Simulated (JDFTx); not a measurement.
# WSeS in JDFTx: reference runs

Reference runs on WSeS: the cell as given.

All numbers are computed with JDFTx 1.7.0 (patched build); they aren't measurements. Logs are shortened: lines on timing, memory, paths and dates and some standing lists are left out, and cuts for length are marked. The log counts tension as positive stress, the text compression.

## (1) The structure

The cell holds a slab with vacuum, 6 atoms: a = 3.248 Å, b = 3.248 Å, c = 22.773 Å, α = 90.00°, β = 90.00°, γ = 120.00°.

## (2) Single point, PBEsol

WSeS.in

```
lattice \
    6.1375104365    -3.0687552184     0.0000000000 \
    0.0000000000     5.3152399541     0.0000000000 \
    0.0000000000     0.0000000000    43.0354561776
coords-type Lattice
ion W      0.3333333333     0.6666666667     0.4513228000 1
ion W      0.0000000000     0.0000000000     0.1505471500 1
ion Se     0.0000000000     0.0000000000     0.3772039400 1
ion Se     0.0000000000     0.0000000000     0.5253813700 1
ion S      0.3333333333     0.6666666667     0.2181024600 1
ion S      0.3333333333     0.6666666667     0.0830462700 1

ion-species pseudo/W.upf
ion-species pseudo/Se.upf
ion-species pseudo/S.upf
elec-cutoff 43 344
elec-ex-corr gga-PBEsol
kpoint-folding 9 9 2
elec-smearing Fermi 0.0018374661
elec-n-bands 46
electronic-SCF nIterations 100 energyDiffThreshold 1e-09
electronic-minimize nIterations 30 energyDiffThreshold 1e-7
converge-empty-states yes
forces-output-coords Cartesian

dump-name run.$VAR
dump End Ecomponents EigStats BandEigs Kpoints Forces Stress ElecDensity Dtot KEdensity
```

Potentials or basis: PseudoDojo-SR-PBEsol-0.4.1-standard with smoothed tails.

Run with:

```
> jdftx -c 1 -i WSeS.in -o WSeS.out
```

Log:

```text
*************** JDFTx 1.7.0 (patched build) ***************

Input parsed successfully to the following command list (including defaults):
[... the input with its defaults ...]

---------- Setting up symmetries ----------

Found 24 point-group symmetries of the bravais lattice
Found 6 space-group symmetries with basis
Applied RMS atom displacement 1.77175e-10 bohrs to make symmetries exact.

---------- Initializing the Grid ----------
R =
[      6.13751     -3.06876            0  ]
[            0      5.31524            0  ]
[            0            0      43.0355  ]
unit cell volume = 1403.92
G =
[    1.02374   0.591054         -0  ]
[          0    1.18211          0  ]
[          0         -0      0.146  ]
Minimum fftbox size, Smin = [  52  52  360  ]
Chosen fftbox size, S = [  54  54  360  ]

---------- Initializing tighter grid for wavefunction operations ----------
R =
[      6.13751     -3.06876            0  ]
[            0      5.31524            0  ]
[            0            0      43.0355  ]
unit cell volume = 1403.92
G =
[    1.02374   0.591054         -0  ]
[          0    1.18211          0  ]
[          0         -0      0.146  ]
Minimum fftbox size, Smin = [  40  40  256  ]
Chosen fftbox size, S = [  40  40  256  ]

---------- Exchange Correlation functional ----------
Initalized PBEsol GGA exchange.
Initalized PBEsol GGA correlation.

---------- Setting up pseudopotentials ----------
Width of ionic core gaussian charges (only for fluid interactions / plotting) set to 0

Reading pseudopotential file 'pseudo/W.upf':
  'W' pseudopotential, 'PBESOL' functional
  Generated using ONCVPSP code by D. R. Hamann
  14 valence electrons, 4 orbitals, 8 projectors, 1001 radial grid points, with lMax = 3
    5S    l: 0   occupation:  2.0   eigenvalue: -2.907164
    5P    l: 1   occupation:  6.0   eigenvalue: -1.588366
    5D    l: 2   occupation:  4.0   eigenvalue: -0.165815
    6S    l: 0   occupation:  2.0   eigenvalue: -0.211168
  Core radius for overlap checks: 2.00 bohrs.

Reading pseudopotential file 'pseudo/Se.upf':
  'Se' pseudopotential, 'PBESOL' functional
  Generated using ONCVPSP code by D. R. Hamann
  16 valence electrons, 3 orbitals, 6 projectors, 1001 radial grid points, with lMax = 2
    3D    l: 2   occupation: 10.0   eigenvalue: -1.952113
    4S    l: 0   occupation:  2.0   eigenvalue: -0.635470
    4P    l: 1   occupation:  4.0   eigenvalue: -0.239251
  Core radius for overlap checks: 1.83 bohrs.

Reading pseudopotential file 'pseudo/S.upf':
  'S' pseudopotential, 'PBESOL' functional
  Generated using ONCVPSP code by D. R. Hamann
  6 valence electrons, 2 orbitals, 6 projectors, 1001 radial grid points, with lMax = 2
    3S    l: 0   occupation:  2.0   eigenvalue: -0.631879
    3P    l: 1   occupation:  4.0   eigenvalue: -0.256451
  Core radius for overlap checks: 1.58 bohrs.

Initialized 3 species with 6 total atoms.

Folded 1 k-points by 9x9x2 to 162 k-points.

---------- Setting up k-points, bands, fillings ----------
Adding inversion symmetry to k-mesh for non-inversion-symmetric unit cell.
Reduced to 24 k-points under symmetry.
Computing the number of bands and number of electrons
Calculating initial fillings.
nElectrons:  72.000000   nBands: 46   nStates: 24

----- Setting up reduced wavefunction bases (one per k-point) -----
average nbasis = 18907.722 , ideal nbasis = 18907.679

---------- Setting up ewald sum ----------
Optimum gaussian width for ewald sums = 3.313844 bohr.
Real space sum over 1125 unit cells with max indices [  7  7  2  ]
Reciprocal space sum over 3483 terms with max indices [  4  4  21  ]

---------- Allocating electronic variables ----------
Initializing wave functions:  linear combination of atomic orbitals
W pseudo-atom occupations:   s ( 2 2 )  p ( 6 )  d ( 4 )
Se pseudo-atom occupations:   s ( 2 )  p ( 4 )  d ( 10 )
S pseudo-atom occupations:   s ( 2 )  p ( 4 )
	FillingsUpdate:  mu: +0.090960358  nElectrons: 72.000000
LCAOMinimize: Iter:   0  F: -381.2256068491826682  |grad|_K:  3.348e-03  alpha:  1.000e+00
	FillingsUpdate:  mu: +0.099466832  nElectrons: 72.000000
LCAOMinimize: Iter:   1  F: -381.2513762317919941  |grad|_K:  2.637e-03  alpha:  4.804e-02  linmin: -2.301e-01  cgtest:  9.806e-01
LCAOMinimize: Encountered beta<0, resetting CG.
[... 16 lines of inner loops ...]
LCAOMinimize: Iter:   9  F: -381.2929616757150484  |grad|_K:  4.418e-06  alpha:  4.446e-01  linmin: -1.580e-05  cgtest: -2.006e-03
	FillingsUpdate:  mu: +0.143187308  nElectrons: 72.000000
LCAOMinimize: Iter:  10  F: -381.2929617688010353  |grad|_K:  1.777e-06  alpha:  1.800e-01  linmin:  3.400e-05  cgtest:  1.999e-04
LCAOMinimize: Converged (|Delta F|<1.000000e-06 for 2 iters).

-------- Electronic minimization -----------
Will mix electronic density at each iteration.
	FillingsUpdate:  mu: +0.143187308  nElectrons: 72.000000
	FillingsUpdate:  mu: +0.128816950  nElectrons: 72.000000
SCF: Cycle:  0   F: -381.435317694308310   dF: -1.424e-01   |Residual|: 2.358e-01   |deigs|: 2.053e-02
	FillingsUpdate:  mu: +0.136101014  nElectrons: 72.000000
SCF: Cycle:  1   F: -381.594216026395202   dF: -1.589e-01   |Residual|: 1.172e-01   |deigs|: 9.078e-03
	FillingsUpdate:  mu: +0.143246601  nElectrons: 72.000000
SCF: Cycle:  2   F: -381.641429064788781   dF: -4.721e-02   |Residual|: 3.575e-02   |deigs|: 7.811e-03
	FillingsUpdate:  mu: +0.147939701  nElectrons: 72.000000
SCF: Cycle:  3   F: -381.645133943666451   dF: -3.705e-03   |Residual|: 2.066e-02   |deigs|: 4.031e-03
	FillingsUpdate:  mu: +0.151381912  nElectrons: 72.000000
SCF: Cycle:  4   F: -381.645637470801148   dF: -5.035e-04   |Residual|: 9.092e-03   |deigs|: 4.146e-03
	FillingsUpdate:  mu: +0.154665922  nElectrons: 72.000000
SCF: Cycle:  5   F: -381.646599946247477   dF: -9.625e-04   |Residual|: 6.761e-03   |deigs|: 2.683e-03
	FillingsUpdate:  mu: +0.158706269  nElectrons: 72.000000
SCF: Cycle:  6   F: -381.647178754642937   dF: -5.788e-04   |Residual|: 4.975e-03   |deigs|: 4.201e-03
	FillingsUpdate:  mu: +0.162446296  nElectrons: 72.000000
SCF: Cycle:  7   F: -381.647765235278143   dF: -5.865e-04   |Residual|: 5.057e-03   |deigs|: 3.485e-03
	FillingsUpdate:  mu: +0.167419827  nElectrons: 72.000000
SCF: Cycle:  8   F: -381.648206641091519   dF: -4.414e-04   |Residual|: 5.638e-03   |deigs|: 4.548e-03
	FillingsUpdate:  mu: +0.170392836  nElectrons: 72.000000
SCF: Cycle:  9   F: -381.648349123376761   dF: -1.425e-04   |Residual|: 3.467e-03   |deigs|: 3.190e-03
	FillingsUpdate:  mu: +0.173352959  nElectrons: 72.000000
SCF: Cycle: 10   F: -381.648358185894324   dF: -9.063e-06   |Residual|: 5.679e-03   |deigs|: 3.185e-03
	FillingsUpdate:  mu: +0.174663883  nElectrons: 72.000000
SCF: Cycle: 11   F: -381.648415958138742   dF: -5.777e-05   |Residual|: 2.170e-03   |deigs|: 1.044e-03
	FillingsUpdate:  mu: +0.177153221  nElectrons: 72.000000
SCF: Cycle: 12   F: -381.648423310117039   dF: -7.352e-06   |Residual|: 1.784e-03   |deigs|: 2.636e-03
	FillingsUpdate:  mu: +0.178160849  nElectrons: 72.000000
SCF: Cycle: 13   F: -381.648429935017532   dF: -6.625e-06   |Residual|: 6.979e-04   |deigs|: 1.000e-03
	FillingsUpdate:  mu: +0.178265644  nElectrons: 72.000000
SCF: Cycle: 14   F: -381.648430735697389   dF: -8.007e-07   |Residual|: 3.983e-04   |deigs|: 1.268e-04
	FillingsUpdate:  mu: +0.178235203  nElectrons: 72.000000
SCF: Cycle: 15   F: -381.648431220104385   dF: -4.844e-07   |Residual|: 1.303e-04   |deigs|: 7.844e-05
	FillingsUpdate:  mu: +0.178254935  nElectrons: 72.000000
SCF: Cycle: 16   F: -381.648431322418105   dF: -1.023e-07   |Residual|: 7.049e-05   |deigs|: 4.811e-05
	FillingsUpdate:  mu: +0.178265404  nElectrons: 72.000000
SCF: Cycle: 17   F: -381.648431404849987   dF: -8.243e-08   |Residual|: 9.701e-05   |deigs|: 1.259e-04
	FillingsUpdate:  mu: +0.178239215  nElectrons: 72.000000
SCF: Cycle: 18   F: -381.648431508119813   dF: -1.033e-07   |Residual|: 4.764e-05   |deigs|: 9.518e-05
	FillingsUpdate:  mu: +0.178205670  nElectrons: 72.000000
SCF: Cycle: 19   F: -381.648431581091529   dF: -7.297e-08   |Residual|: 4.189e-05   |deigs|: 7.226e-05
	FillingsUpdate:  mu: +0.178205468  nElectrons: 72.000000
SCF: Cycle: 20   F: -381.648431610053137   dF: -2.896e-08   |Residual|: 3.407e-05   |deigs|: 4.845e-05
	FillingsUpdate:  mu: +0.178228871  nElectrons: 72.000000
SCF: Cycle: 21   F: -381.648431623378031   dF: -1.332e-08   |Residual|: 1.896e-05   |deigs|: 8.412e-05
	FillingsUpdate:  mu: +0.178239144  nElectrons: 72.000000
SCF: Cycle: 22   F: -381.648431626240210   dF: -2.862e-09   |Residual|: 1.024e-05   |deigs|: 1.986e-05
	FillingsUpdate:  mu: +0.178243330  nElectrons: 72.000000
SCF: Cycle: 23   F: -381.648431628082619   dF: -1.842e-09   |Residual|: 7.018e-06   |deigs|: 1.776e-05
	FillingsUpdate:  mu: +0.178245328  nElectrons: 72.000000
SCF: Cycle: 24   F: -381.648431629906611   dF: -1.824e-09   |Residual|: 5.043e-06   |deigs|: 1.545e-05
	FillingsUpdate:  mu: +0.178245519  nElectrons: 72.000000
SCF: Cycle: 25   F: -381.648431631514939   dF: -1.608e-09   |Residual|: 4.103e-06   |deigs|: 4.063e-05
	FillingsUpdate:  mu: +0.178244224  nElectrons: 72.000000
SCF: Cycle: 26   F: -381.648431631835024   dF: -3.201e-10   |Residual|: 2.401e-06   |deigs|: 7.194e-06
	FillingsUpdate:  mu: +0.178242990  nElectrons: 72.000000
SCF: Cycle: 27   F: -381.648431631953827   dF: -1.188e-10   |Residual|: 1.565e-06   |deigs|: 8.232e-06
SCF: Converged (|Delta E|<1.000000e-09 for 2 iters).

Setting wave functions to eigenvectors of Hamiltonian
Converging empty states (this may take a while): |deigs|: 2.265e-05

# Stress tensor in Cartesian coordinates [Eh/a0^3]:
[  6.88468e-05            0            0  ]
[            0  6.88468e-05            0  ]
[            0            0  2.09846e-05  ]

# Ionic positions in lattice coordinates:
ion W   0.333333333316667   0.666666666683333   0.451322800000000 1
ion W  -0.000000000016667   0.000000000016667   0.150547150000000 1
ion Se  -0.000000000016667   0.000000000016667   0.377203940000000 1
ion Se  -0.000000000016667   0.000000000016667   0.525381370000000 1
ion S   0.333333333316667   0.666666666683333   0.218102460000000 1
ion S   0.333333333316667   0.666666666683333   0.083046270000000 1

# Forces in Cartesian coordinates:
force W   0.000000000000000   0.000000000000000  -0.000257791457403 1
force W   0.000000000000000  -0.000000000000000   0.000219638858200 1
force Se   0.000000000000000   0.000000000000000   0.001136596060386 1
force Se   0.000000000000000  -0.000000000000000  -0.001497775755635 1
force S   0.000000000000000  -0.000000000000000  -0.001984731479565 1
force S   0.000000000000000   0.000000000000000   0.002391095956408 1

# Energy components:
   Eewald =      567.5683072224094303
       EH =      900.5599698577260597
     Eloc =    -1925.3387002046374619
      Enl =      -76.8217683514598093
      Exc =      -87.2243715032713709
 Exc_core =       34.4263112554390460
       KE =      205.1818205614728754
-------------------------------------
     Etot =     -381.6484311623214012
       TS =        0.0000004696324328
-------------------------------------
        F =     -381.6484316319538266

IonicMinimize: Iter:   0  F: -381.648431631953827  |grad|_K:  8.598e-04
IonicMinimize: None of the convergence criteria satisfied after 0 iterations.

#--- Lowdin population analysis ---
# oxidation-state W +0.308 +0.462
# oxidation-state Se -0.047 -0.046
# oxidation-state S -0.115 -0.113

Dumping 'run.eigStats' ...
	eMin: -2.583316 at state 1 ( [ +0.000000 +0.000000 +0.500000 ] spin 0 )
	HOMO: +0.163184 at state 22 ( [ +0.333333 +0.333333 +0.000000 ] spin 0 )
	mu  : +0.178243
	LUMO: +0.193275 at state 23 ( [ +0.333333 +0.333333 +0.500000 ] spin 0 )
	eMax: +0.410514 at state 19 ( [ +0.222222 +0.222222 +0.500000 ] spin 0 )
	HOMO-LUMO gap: +0.030091
	Optical gap  : +0.030091 at state 23 ( [ +0.333333 +0.333333 +0.500000 ] spin 0 )
Done!
[note: mu as printed may lie anywhere between the filled and the empty levels]
```

Run time: 19 min. Hardware: 1 thread of Intel Xeon 6975P-C (Granite Rapids), shared host; peak memory 1.4 GiB.

What came out:

```yaml
Free_energy: -10385.1829 eV
Largest_force: 0.123 eV/Å
Band_gap_on_the_k_mesh: 0.82 eV, direct
```

Forces on the atoms (eV/Å):
```
W    0.000  0.000 -0.013
W    0.000  0.000  0.011
Se   0.000  0.000  0.058
Se   0.000  0.000 -0.077
S    0.000  0.000 -0.102
S    0.000  0.000  0.123
```

Caveat: spin-orbit coupling is left out, which moves the levels of the heavy elements.
